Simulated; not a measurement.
## MgO: Y on a Mg site

All numbers are calculated (PBEsol, collinear spin where a state has unpaired electrons to hold, no spin-orbit coupling; PAW set soft_2, 420 eV, k-mesh 2×2×2 shifted by half a step), not measured.

The relaxed host crystal (Kohn–Sham gap 4.62 eV over the whole zone):

```cif
data_structure
_symmetry_space_group_name_H-M 'P 1'
_symmetry_Int_Tables_number 1
_cell_length_a 2.9798
_cell_length_b 2.9798
_cell_length_c 2.9798
_cell_angle_alpha 60.000
_cell_angle_beta 60.000
_cell_angle_gamma 60.000
_cell_volume 18.71
loop_
_atom_site_label
_atom_site_type_symbol
_atom_site_fract_x
_atom_site_fract_y
_atom_site_fract_z
_atom_site_occupancy
Mg1 Mg 0.00000 0.00000 0.00000 1
O1 O 0.50000 0.50000 0.50000 1
```

Supercell of 32 atoms, rows of the matrix [[1,1,1],[1,1,-3],[-3,1,1]] times the cell vectors; Y on a Mg site at (0.000, 0.000, 0.000) in fractions of the cell above. Atoms are relaxed at the host's cell; charged cells sit in a uniform background.

Distances from the Y atom (Å), by shell of the perfect crystal:

```csv
shell,perfect crystal,charge +1,charge 0
6 O,2.11,2.18,2.18
```

```json
{"charge": "+1", "moment of the cell (μB)": "0.00", "moment on Y (μB)": "0.00", "gap of the cell on the mesh (eV)": "6.20", "carriers": "none in the bands"}
{"charge": "0", "moment of the cell (μB)": "0.50", "moment on Y (μB)": "0.00", "gap of the cell on the mesh (eV)": "0.00", "carriers": "in a band of the host or near its edge"}
```

On this mesh the host's own supercell has a gap of 6.07 eV.

Question: What do these numbers say about the valence and the carriers?

Answer: At charge 0 a carrier lies in a band of the host or at its edge (levels aligned by the semicore states), so it isn't shown to be bound to the defect (semilocal functionals spread carriers too far and can miss a bound one), and no level is taken from that state.

No formation energy is given, since the neutral cell holds a carrier in a band.

Caveats: semilocal functionals make gaps too small, which shifts levels too; small supercell, so energies and levels can be off by tenths of an eV; the atoms kept the symmetry of the start, so a distorted state could lie lower.

The numbers fit yttrium as a trivalent donor on the divalent magnesium site. With charge +1 there are no carriers in the bands, as expected for Y³⁺ with an empty 4d shell. The surrounding oxygens move out from 2.11 to 2.18 Å because Y³⁺ is larger than Mg²⁺, and this size effect outweighs the stronger pull of its higher charge on the anions.

Adding an electron leaves the Y–O distance at 2.18 Å and puts no moment on Y, which argues against reduction to a 4d¹ Y²⁺ ion. The fractional cell moment of 0.50 μB likewise suggests a partly spin-polarised, partly filled band rather than one localised spin. The likely reason is that the Y 4d states lie above the bottom of the broad, s-like conduction band of MgO, so the host takes up the electron first.

Donor valence alone doesn't establish n-type conduction, since magnesium vacancies, the usual compensators of trivalent cations in MgO, could take up these electrons.

Timing: 6 of the runs behind this took 0.76 to 15 s of wall time each (median 3.4 s), on 8 threads of Arm Neoverse V1. Among them: PBEsol cell relaxation (2 atoms), 2 s; PBEsol single point (32 atoms), 2.5 s; PBEsol phonon run, 5.1 s; PBEsol relaxation (2 runs, 32 atoms), 4.3 to 15 s each. Launch command: `dft run input.yaml --threads 8 --pin off --max-ram 16384MiB --backend cpu --events-out ev --progress --plain --runs-dir out`. Each time covers all that its run computed. The machines were shared, so the times are rough. The program was a development build.
